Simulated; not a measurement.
Here are 2 structures of ZnSnO3, each relaxed with r2SCAN (a plane-wave code). Computed values for non-magnetic cells; some structures come from databases, others from prototypes and may be hypothetical.

cubic perovskite:
Space group Pm-3m (No. 221). a = 3.973 Å, b = 3.973 Å, c = 3.973 Å, α = 90.00°, β = 90.00°, γ = 90.00°
```
atom  site  symmetry       x       y       z
  Zn    1a      m-3m  0.0000  0.0000  0.0000
  Sn    1b      m-3m  0.5000  0.5000  0.5000
   O    3c    4/mm.m  0.5000  0.5000  0.0000
```

database R3c (10 atoms):
Space group R3c:H (No. 161). a = 5.270 Å, b = 5.270 Å, c = 14.021 Å, α = 90.00°, β = 90.00°, γ = 120.00°

| atom | site | symmetry | x | y | z |
| --- | --- | --- | --- | --- | --- |
| Zn | 6a | 3. | 0.6667 | 0.3333 | 0.0497 |
| Sn | 6a | 3. | 0.6667 | 0.3333 | 0.3319 |
| O | 18b | 1 | 0.2975 | 0.9878 | 0.0955 |

(1) Which is lowest in energy with r2SCAN, and by how much?

(2) Does the order change among the functionals that relaxed these cells?

(3) What gaps does r2SCAN give on these cells?

(4) What gaps does PBE give on these cells?

## Answers

(1) Among these cells the lowest with r2SCAN is database R3c (10 atoms), 728 meV an atom below the next, cubic perovskite. Other structures, not computed here, could lie lower.

(2) Not for the lowest cell. PBE agrees on the lowest cell. PBE: cubic perovskite 676, database R3c (10 atoms) 0 meV an atom.

(3) cubic perovskite: none (overlap 0.55); database R3c (10 atoms): 2.00 d (Γ) (eV; d direct, i indirect).

(4) cubic perovskite: none (overlap 1.00); database R3c (10 atoms): 1.41 d (Γ) (eV; d direct, i indirect).

Spin-orbit coupling is left out, which matters wherever the heavy atoms make up the band edges.

Where bands overlap the cell is a metal at that level, and these k meshes limit energies, forces and stress.

Wall times with 5 to 10 atoms in the input: PBE band structure (2 runs), 3 to 22 s each; r2SCAN single point (2 runs), 4.6 to 28 s each; PBE relaxation (2 runs), 6.9 s to 2 min each; r2SCAN relaxation (2 runs), 16 s to 3.1 min each. They ran on 2 to 4 threads of AMD EPYC 7R13 (Zen 3) or Intel Xeon at 2.5 GHz (Skylake/Cascade Lake). Launch command of the longest: `dft run input.yaml --threads 4 --pin off --max-ram 6451MiB --backend cpu --events-out ev --progress --plain --runs-dir out`. This isn't a like-for-like benchmark. The hosts were shared, so the times are rough. The program was a development build.
